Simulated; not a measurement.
CrTe2:

```
Te Cr
1.0
     3.86326    0.00000    0.00000
    -1.93163    3.34568    0.00000
     0.00000    0.00000    6.19955
Te Cr
2 1
Direct
  0.66667 0.33333 0.74788
  0.33333 0.66667 0.25212
  0.00000 0.00000 0.50000
```

The cell is a database's computed one.

Base run:

* Program: an electronic-structure code
* Functional: PBEsol
* Potentials or basis: built-in PAW
* Cutoff: 420 eV (not typed: the program's choice for these potentials)
* k mesh: 8 × 8 × 5
* Occupations: fermi-dirac, width 0.05 eV
* Spin: collinear spin, ferromagnetic start
* Starting moments: [0.0, 0.0, 3.0] μB
* Hubbard terms: Cr d U = 6 eV

Its results: band gap on the k mesh none (metal or under the smearing width); pressure 3.2 GPa; net moment 2.92 μB per cell; site moments Te -0.32; Cr +3.67 μB; largest force 0.634 eV/Å.

Q: After a change of settings the same cell gave: band gap on the k mesh none (metal or under the smearing width); pressure -0.6 GPa; net moment 2.71 μB per cell; site moments Te -0.25; Cr +3.25 μB; largest force 0.137 eV/Å. Which change was it?
A. hubbard terms from Cr d U = 6 eV to Cr d U = 8 eV
B. hubbard terms from Cr d U = 6 eV to none; hubbard projectors from ortho-atomic (the default) to none
C. hubbard terms from Cr d U = 6 eV to Cr d U = 3 eV

A: C.

Caveats: the magnetic or orbital state may not be the lowest; spin-orbit coupling is left out, which moves the levels of the heavy elements; this functional lacks dispersion, which binds the layers, so the pressure and a relaxed spacing across them are unreliable; a cell with one magnetic atom can't hold antiferromagnetic order, which such compounds often take; the PAW data sets come from PBE, with cores solved anew for the run's functional, which leaves a small shift of forces and pressure; the U is typed as a test and isn't derived for this compound.

Wall times with 3 atoms in the input: PBEsol+U band structure (7 runs), 12 s to 2.2 min each; PBEsol band structure, 15 s. They ran on 2 threads of Arm Neoverse V2. Launch command: `dft run input.yaml --threads 2 --pin off --max-ram 5632MiB --backend cpu --events-out ev --progress --plain --runs-dir out`. Each time covers all that its run computed. The hosts were shared, so the times are rough. The program was a development build.
